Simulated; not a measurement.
**Charge transition levels of the C on the P site in GaP, term by term**

Theory: DFT PBE, scalar-relativistic, plane waves, PAW. (420 eV cutoff, 2×2×2 k-mesh, shifted by half a step, Gaussian smearing of 0.01 eV, collinear spin in charge 0 alone)

Host crystal, relaxed:

```
Ga P
1.0
     0.00000    2.75256    2.75256
     2.75256    0.00000    2.75256
     2.75256    2.75256    0.00000
Ga P
1 1
Direct
  0.00000 0.00000 0.00000
  0.75000 0.75000 0.75000
```

The C on the P site was set at (0.750, 0.750, 0.750) of the host cell, in a supercell of 32 sites (667 Å³), relaxed at fixed cell in each charge q, from a start with the atoms near it displaced at random. The host's Kohn–Sham gap is 1.58 eV and its static dielectric constant 12.9 (mean). For each charge: the supercell's free energy over the neutral one with q electrons exchanged at the valence band top, F(q) − F(0) + qE_v; the image-charge term; and the term that aligns the potential far from the defect with the host's.

| q | F(q) − F(0) + qE_v (eV) | image charge (eV) | alignment (eV) |
| --- | --- | --- | --- |
| 0 | 0.000 | 0.000 | 0.000 |
| -1 | -0.692 | 0.185 | 0.135 |

Q: Add the terms and find the levels between neighbouring charges, ε(q/q′) = [A(q′) − A(q)]/(q − q′), with and without the two corrections.

A: A(q): 0.000 eV for 0, -0.373 eV for -1.
| level | corrected (eV over E_v) | uncorrected (eV) |
| --- | --- | --- |
| (0/-1) | -0.37 | -0.69 |

As a check, a point charge in a simple cubic cell of this volume has q²αe²/(2εL) = 0.182 q² eV (e² = 14.40 eV Å, α = 2.837, L = 8.74 Å); the shape of the real cell can change it somewhat. The term grows as q², so it pushes donor levels down and acceptor levels up. The program doubts the alignment for q = -1, so levels beside it are uncertain by about that term.

Q: Which of these charges is lowest with the Fermi level at the valence band top, at mid-gap and at the conduction band bottom?

A: The line A(q) + qE_F that lies lowest gives the charge: -1 at E_F = 0.00 eV, -1 at E_F = 0.79 eV, -1 at E_F = 1.58 eV. (0/-1) falls outside this Kohn–Sham gap, so the change of charge isn't reached within it; the real gap is usually wider and may hold a localised level, while a level that comes from a carrier in the host's bands only marks the band edge and moves with it. In charge 0 the cell has partly filled levels, from a carrier spread over the host's bands, a defect level that the small cell broadens into a band, or a degenerate defect level, so the levels beside it are doubtful. In charge 0 the extra carrier may sit in the host's bands, sampled away from their edge; a term of -0.36 eV would put the level beside it at that edge (it also undoes corrections that don't apply to a spread carrier) and isn't included above. Charges beyond those computed could lie lower near the band edges.

Q: The neutral defect forms at 3.39 eV with atoms taken from and returned to the elements. What are the formation energies at those three Fermi levels, and what share of sites would hold the defect at 1200 K with E_F at mid-gap, if the host still stood at that temperature?

A: E_f = E_f(0) + A(q) + qE_F = 3.02, 2.23, 1.44 eV. In the dilute limit the share is exp(−E_f/k_BT) = exp(−2.229/0.1034) = 4.4×10⁻¹⁰, leaving out degeneracy and vibrational entropy. Both elements stand at their elemental potentials, a limit that the host or competing compounds often put out of reach. The small cell and the narrow Kohn–Sham gap leave errors of tenths of an eV or more, which change the share by orders of magnitude.

Cost: 3 runs of about 51 core-minutes in all, on Intel Xeon Processor @ 2.70GHz (shared hosts).